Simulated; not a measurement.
**TiSe2: equation of state with PBEsol**

TiSe2:

```
Se Ti
1.0
     3.53600    0.00000    0.00000
    -1.76800    3.06227    0.00000
     0.00000    0.00000    6.00400
Se Ti
2 1
Cartesian
  1.7680 1.0208 4.4718
  0.0000 2.0415 1.5322
  0.0000 0.0000 0.0000
```

```json
{"Program": "unnamed code", "Task": "equation of state", "Functional": "PBEsol", "Potentials or basis": "built-in PAW", "Cutoff": "420 eV", "Density cutoff": "1680 eV", "k mesh": "9 × 9 × 5", "Occupations": "fermi-dirac, width 0.05 eV", "Spin": "no spin polarisation"}
```

```yaml
Equilibrium_volume: 21.07 Å³/atom
Bulk_modulus_at_fixed_shape_and_positions: 88 GPa
Pressure_derivative_of_the_bulk_modulus: 4.2
```

Energy against volume, from the lowest point:
| volume (Å³/atom) | energy (meV/atom) |
| --- | --- |
| 20.371 | 6.51 |
| 20.804 | 0.63 |
| 21.237 | 0.00 |
| 21.671 | 4.09 |
| 22.104 | 12.42 |
| 22.538 | 24.57 |
| 22.971 | 40.16 |

All runs of the series together: 22 s on 2 threads of Arm Neoverse V1 (shared host).

Caveat: the cell was scaled at fixed shape and fractional positions, which overstates the stiffness of a crystal with free parameters, most of all of layers and chains; this functional lacks dispersion, which binds the layers, so the pressure and a relaxed spacing across them are unreliable.
